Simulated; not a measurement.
An elastic constant from a strain scan in W3N4

Computed with DFT PBE, scalar-relativistic, plane waves, PAW. The runs took a 420 eV cutoff, a Γ-centred 10×10×10 mesh and Gaussian smearing (0.15 eV). Spin–orbit coupling is left out, which can shift energies with elements as heavy as these. No spin polarisation. Energies are free energies at this smearing, counted from the undisturbed cell; pressure is positive in compression.

Reference structure (relaxed at this level; with this scan's settings it stands at -0.2 GPa; it needn't be the usual structure):

```yaml
crystal:
  lattice:
    - [4.21614, 0.00000, 0.00000]
    - [0.00000, 4.21614, 0.00000]
    - [0.00000, 0.00000, 4.21614]
  atoms:
    - { symbol: W, position: [0.50000, 0.50000, 0.00000] }
    - { symbol: W, position: [0.00000, 0.50000, 0.50000] }
    - { symbol: W, position: [0.50000, 0.00000, 0.50000] }
    - { symbol: N, position: [0.50000, 0.50000, 0.50000] }
    - { symbol: N, position: [0.50000, 0.00000, 0.00000] }
    - { symbol: N, position: [0.00000, 0.50000, 0.00000] }
    - { symbol: N, position: [0.00000, 0.00000, 0.50000] }
```

The cell is strained by ε times the Voigt pattern (0, 0, 1, 0, 0, 0) (xx, yy, zz, yz, xz, xy; engineering shear) with fractional coordinates fixed. The cell holds 7 atoms in V0 = 74.95 Å³. The stress column is τ = (1/V0) dE/dε, got from the stress tensor σ (compression positive) at each point as −det(1 + εP) σ : P(1 + εP)⁻¹, with P the pattern as a tensor.

| ε | ΔE (meV/atom) | τ (GPa) |
| --- | --- | --- |
| -0.0200 | 10.238 | -16.314 |
| -0.0150 | 5.561 | -11.709 |
| -0.0100 | 2.366 | -7.447 |
| -0.0050 | 0.545 | -3.496 |
| 0.0000 | 0.000 | 0.173 |
| 0.0050 | 0.636 | 3.582 |
| 0.0100 | 2.367 | 6.759 |
| 0.0150 | 5.124 | 9.720 |
| 0.0175 | 6.867 | 11.124 |
| 0.0200 | ? | ? |

Question: Which combination of elastic constants does this scan measure, and how large is it?

Answer: For small ε, τ = τ0 + Kε with K = pᵀCp, which for this pattern is C11 in the cubic axes. The parabola through τ at ε = -0.0050, 0 and 0.0050 has slope K = 708 GPa at zero. The energies per cell, E = NΔE, of the same two points give K = 2[E(ε₊)/ε₊ − E(ε₋)/ε₋]/[(ε₊ − ε₋)V0] = 707 GPa, in agreement.

Question: Predict the withheld row at ε = 0.0200 from the harmonic law, and compare.

Answer: ΔE = V0(τ0 ε + Kε²/2)/N = 9.691 meV/atom and τ = 14.33 GPa. The calculation gives 8.844 meV/atom and 12.48 GPa: the energy lies 9 % below the harmonic value, as bonds soften when stretched.

In a metal these slopes depend on the k mesh and the smearing.

Cost: 10 of the runs behind this (PBE single point; inputs of 7 atoms) needed 4.3 to 8.1 s of wall time each (median 4.7 s), on 2 threads of Intel Xeon 6975P-C (Granite Rapids) or Intel Xeon at 2.5 GHz (Skylake/Cascade Lake). Launch command: `dft run input.yaml --threads 2 --pin off --max-ram 5120MiB --backend cpu --events-out ev --progress --plain --runs-dir out`. The hosts were shared, so the times are rough. The program was a development build.
